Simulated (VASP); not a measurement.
The system is AlAs.

```
As Al
1.0
     0.00000    2.83040    2.83040
     2.83040    0.00000    2.83040
     2.83040    2.83040    0.00000
As Al
1 1
Direct
  0.75000 0.75000 0.75000
  0.00000 0.00000 0.00000
```

```yaml
Program: VASP 6.6.1
Task: relaxation of cell and atoms
Functional: RPBE
Dispersion: D3
Potentials_or_basis: VASP PAW PBE potentials, release 64 (As, Al)
Cutoff: 600 eV
k_mesh: 6 × 6 × 6
Occupations: fermi-dirac, width 0.05 eV
Spin: spin-orbit coupling, no magnetisation
```

At the start: pressure 1.6 GPa; volume 22.67 Å³/atom.

Question: How do energy, volume and symmetry change on relaxing?

Answer: Over 3 steps the energy falls by 2.4 meV/atom and the volume is 23.17 Å³/atom (+2.2 %); space group F-43m (No. 216, to 0.05 Å).

The path:
```csv
step,energy change (eV),largest force (eV/Å),pressure (GPa),volume (Å³)
1,0.0000,0.0000,1.62,45.35
2,-0.0035,0.0000,-0.79,46.87
3,-0.0049,0.0000,0.01,46.33
```

Final structure:
```xyz
2
Lattice="0.0000 2.8507 2.8507 2.8507 0.0000 2.8507 2.8507 2.8507 0.0000" Properties=species:S:1:pos:R:3 pbc="T T T"
As    4.2761    4.2761    4.2761
Al    0.0000    0.0000    0.0000
```

Caveat: the PAW data sets were made with another functional, which shifts forces and pressure a little.

The RPBE+D3 cell relaxation with spin-orbit coupling behind this (2 atoms in its input) took 50 s on one MPI rank of Intel Xeon 6975P-C (Granite Rapids). Command: `mpirun -np 1 vasp_ncl > vasp.out`. The host was shared, so the time is rough.
